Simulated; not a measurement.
# RuAs2 (As2Ru-type): zero-pressure volume and bulk modulus with RPBE + D4

An exercise on one series of results from a longer session: the logs are not shown, and one member is left open.

Computed with an electronic-structure code (DFT RPBE + D4, scalar-relativistic, plane waves, PAW, unless a step's input says otherwise).

2 further runs of the same task are left out: 1 that didn't finish, 1 set aside as unsound or not needed. Runs told in other sessions of the task aren't counted.

## The system as given

It takes space group Pnnm (No. 58, orthorhombic). Conventional cell: a = 5.437 Å, b = 6.180 Å, c = 2.965 Å, α = 90.00°, β = 90.00°, γ = 90.00°. As (site symmetry m) is surrounded by 3 Ru at 2.44 to 2.47 Å and 1 As at 2.49 Å. Ru (site symmetry 2/m) has 6 As at 2.44 to 2.47 Å in its first shell of neighbours.

Structure file:

```cif
data_structure
_symmetry_space_group_name_H-M 'Pnnm'
_symmetry_Int_Tables_number 58
_cell_length_a 5.4365
_cell_length_b 6.1803
_cell_length_c 2.9653
_cell_angle_alpha 90.000
_cell_angle_beta 90.000
_cell_angle_gamma 90.000
_cell_volume 99.63
loop_
_atom_site_label
_atom_site_type_symbol
_atom_site_symmetry_multiplicity
_atom_site_Wyckoff_symbol
_atom_site_fract_x
_atom_site_fract_y
_atom_site_fract_z
_atom_site_occupancy
As1 As 4 g 0.16977 0.36520 0.00000 1
Ru1 Ru 2 a 0.00000 0.00000 0.00000 1
```

An earlier run on this cell at PBE gave 5.27 GPa at 16.605 Å³/atom (4×4×8 mesh), gap on the mesh 0.50 eV. The cell is compressed at this level.

The first run:

Contents of input.yaml:

```yaml
crystal:
  lattice:
    - [5.4365253299, 0.0, 0.0]
    - [0.0, 6.1803454949, 0.0]
    - [0.0, 0.0, 2.9652551124]
  atoms:
    - { symbol: As, position: [0.1697697665, 0.3651977767, 0.0] }
    - { symbol: As, position: [0.8302302335, 0.6348022233, 0.0] }
    - { symbol: As, position: [0.6697697665, 0.1348022233, 0.5] }
    - { symbol: As, position: [0.3302302335, 0.8651977767, 0.5] }
    - { symbol: Ru, position: [0.0, 0.0, 0.0] }
    - { symbol: Ru, position: [0.5, 0.5, 0.5] }
basis:
  ecutwfc: 420
  ecutrho_ratio: 4
kpoints:
  mp_grid: { grid: [4, 4, 8] }
hamiltonian:
  xc: rpbe
  dispersion: d4
scf:
  occupations: { method: gaussian, width: 0.05 }
output:
  forces: true
  stress: true
  eigenvalues: true
relax:
  f_tol: 0.02
  max_steps: 40
  cell: { stress_tol: 0.2, fix: [volume] }
```

Started as:

```
dft run input.yaml --threads 4 --pin off --max-ram 8192MiB --backend cpu --events-out ev --progress --plain --runs-dir out
```

Among the steps run: At the given cell; Stepping to 16.383 Å³/atom; Stepping to 16.406 Å³/atom; Volume × 0.98 of the new zero; Volume × 1.02 of the new zero; Volume × 0.96 of the new zero; Volume × 1.04 of the new zero.

One of the session's tables, all rows but one given; the rest of the session is left out.

It belongs to the step «Energy and pressure against volume». 

```
volume (Å³/atom)  energy (meV/atom)  pressure (GPa)
          15.750              15.01            7.62
          16.078                  ?               ?
          16.406               0.00           -0.01
          16.734               3.34           -3.21
          17.063              12.86           -6.05
```

**Question.** Estimate the row for volume (Å³/atom) = 16.078.

Worked estimate for «energy (meV/atom)». A straight line through the neighbours (15.750, 15.01) and (16.406, 0.00) gives 15.01 + (0.00 − 15.01) × (16.078 − 15.750) / (16.406 − 15.750) = 7.50; a parabola fitted to 3 rows on both sides gives 3.89.

**Answer.** energy (meV/atom): 3.61; pressure (GPa): 3.59. In «energy (meV/atom)» the line misses by +3.89 and the parabola by +0.28.

Timing: 8 of the runs behind this (inputs of 6 atoms) took 8.8 to 19 s of wall time each (median 16 s), on 4 threads of Arm Neoverse V1. Among them: PBE fixed-volume relaxation, 19 s. The hosts were shared with other jobs. The program was a development build.
